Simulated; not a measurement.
## Replacing Se by N in LuSe

```yaml
crystal:
  lattice:
    - [0.00000, 2.80325, 2.80325]
    - [2.80325, 0.00000, 2.80325]
    - [2.80325, 2.80325, 0.00000]
  atoms:
    - { symbol: Se, position: [0.50000, 0.50000, 0.50000] }
    - { symbol: Lu, position: [0.00000, 0.00000, 0.00000] }
```

All energies were calculated with an electronic-structure code (PBEsol; 420 eV; 10×10×10 Γ-centred mesh; fermi-dirac occupations of width 0.100 eV). Spin: none. Single points at fixed atoms.

Now every Se is replaced by N on the same fractional sites, and the cell goes from 22.03 to 13.06 Å³ an atom (a = 3.330 Å, b = 3.330 Å, c = 3.330 Å, α = 60.00°, β = 60.00°, γ = 60.00°; 9×9×9 Γ-centred mesh, fermi-dirac occupations of width 0.015 eV).

What changes?

The runs give:

```
                  quantity    LuSe     LuN
            pressure (GPa)    -2.5    -0.9
formation energy (eV/atom)  -1.612  -1.935
```

Mean Bader charges in e: Se -1.53 becomes N -1.82; Lu +1.53 → +1.82. N is more electronegative than Se (Pauling 3.04 against 2.55) and has 1 outer electron fewer; its site ends 0.29 e more negative; the Lu atoms balance it. Neither shows a clear gap on its mesh. At these unrelaxed cells the formation energy of LuN is the lower, by 0.32 eV an atom.

Origins: LuSe, a database entry at a slightly scaled volume; LuN, a known structure type with other elements put in, at an estimated volume. An invented cell need not be a known compound.

Caveats: atoms and cells are not relaxed; pressure is positive in compression; a dash marks a value that doesn't apply or isn't given.

Of two timed runs behind this (inputs of 2 atoms), the shorter took 9.4 s of wall time and the longer 18 s, on one thread (processor not recorded). The program was a development build.
